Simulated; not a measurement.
Space group P-3m1 (No. 164). a = 4.143 Å, b = 4.143 Å, c = 5.040 Å, α = 90.00°, β = 90.00°, γ = 120.00°
```tsv
atom	site	symmetry	x	y	z
Al	1a	-3m.	0.0000	0.0000	0.0000
Al	2d	3m.	0.3333	0.6667	0.3512
Cu	2d	3m.	0.3333	0.6667	0.8402
```

Equation of state of this Al3Cu2 structure (not necessarily the ground state), with shape and atoms relaxed at each volume where symmetry leaves them free. It has no gap at any of these volumes. Computed with DFT PBE, scalar-relativistic, plane waves, PAW.

Settings: cutoff 420 eV, Γ-centred mesh 12×12×8 on the computed 5-atom cell, Gaussian smearing of 0.10 eV; no spin polarisation.

```tsv
V (Å³/atom)	E − E(largest V) (meV/atom)	P (GPa)
13.184	48.41	17.66
13.634	7.00	12.05
14.083	-19.92	7.31
14.533	-34.62	3.34
14.982	-39.07	0.01
15.432	-35.00	-2.76
15.881	-23.88	-5.08
16.480	0.00	-7.60
```

Task: Fit a third-order Birch–Murnaghan equation, E = E0 + (9V0B0/16)·[(x − 1)³B0' + (x − 1)²(6 − 4x)] with x = (V0/V)^(2/3), to E(V).

Result: V0 = 14.98 Å³/atom, B0 = 101 GPa, B0' = 5.0.

It was relaxed from a Materials Project cell.

One of the runs behind this, the PBE cell relaxation (5 atoms in its input), took 58 s (wall time) on one thread of Intel Xeon Platinum 8488C (Sapphire Rapids), with a peak memory of 0.57 GiB. The host was shared, so the time is rough. The program was a development build.
